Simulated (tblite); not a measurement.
# How the settings of tblite move a run on PbSe

Simulated with tblite 0.8.0. This is a test of settings. The cell began as a measured structure and was relaxed with r2SCAN+rVV10 in plane waves (unnamed code). All runs are without spin polarisation.

It is cubic, Fm-3m (No. 225); conventional cell a = 6.139 Å, 28.93 Å³ an atom. Around Pb lie 6 Se at 3.07 Å; around Se lie 6 Pb at 3.07 Å.

The base run uses GFN1-xTB on a cluster of 64 atoms.

```python
import json
from ase import Atoms
from ase.build import make_supercell
from ase.units import Bohr, GPa, Hartree
from tblite.interface import Calculator

atoms = Atoms(['Pb', 'Se'],
              cell=[[-0.0, 3.069689, 3.069689], [3.069689, -0.0, 3.069689], [3.069689, 3.069689, -0.0]],
              scaled_positions=[[-0.0, -0.0, -0.0], [0.5, 0.5, 0.5]],
              pbc=True)
cluster = make_supercell(atoms, [[-2, 2, 2], [2, -2, 2], [2, 2, -2]])
calc = Calculator('GFN1-xTB', cluster.numbers, cluster.positions / Bohr, lattice=cluster.cell[:] / Bohr, periodic=cluster.pbc)
calc.set('temperature', 0.02 / Hartree)
calc.set('max-iter', 150)
res = calc.singlepoint()
levels = res.get('orbital-energies') * Hartree
nv = round(res.get('orbital-occupations').sum() / 2)
cells = len(cluster) // len(atoms)
out = {'energy_per_cell': res.get('energy') * Hartree / cells, 'homo': levels[nv - 1], 'lumo': levels[nv],
       'stress': (-res.get('virial') * Hartree / cluster.get_volume() / GPa).tolist(), 'charges': res.get('charges')[:len(atoms)].tolist(), 'electrons': 2 * nv / cells}
json.dump(out, open('results.json', 'w'))
for key, value in out.items():
    print(key, value)
```

Command: `python run.py`. It took 1.5 s on 1 thread of Arm Neoverse V2 (shared host), peak memory 0.12 GiB.

It converged with a gap of 0.08 eV and a pressure of -5.33 GPa (positive in compression). xTB was fitted to molecules, so gaps, charges and pressures of solids can be far off.

Each further run moved one setting: method (Hamiltonian); temperature (electronic temperature in eV); mixer-damping (damping of the charge mixer); charge (charge of the whole cluster); cluster (size of the cluster in conventional cells). Changes are from the base run, which isn't itself converged in every setting; energies of another Hamiltonian, functional, basis or charge aren't compared, and those at a high electronic temperature are mostly its entropy term.

| setting | how it ended | gap change (eV) | energy change (meV/atom) | pressure change (GPa) | time (s) |
| --- | --- | --- | --- | --- | --- |
| method = IPEA1-xTB | converged | 0.11 | – | 0.16 | 1.4 |
| temperature = 0.001 | converged | -0.06 | 1.2 | -0.21 | 1.6 |
| mixer-damping = 0.1 | converged | 0.00 | 0.0 | 0.00 | 1.8 |
| charge = -2.0 (poor on purpose) | converged | – | – | – | 1.6 |
| cluster = 1x1x1 (poor on purpose) | converged | 9.01 | -2737.3 | -18.58 | 0.56 |

mixer-damping = 0.1 changes nothing that matters here.

Spin-orbit coupling is left out; in compounds of Pb, Bi, Tl or Hg it can lower a gap by up to about 1 eV, split its edges or invert the bands.
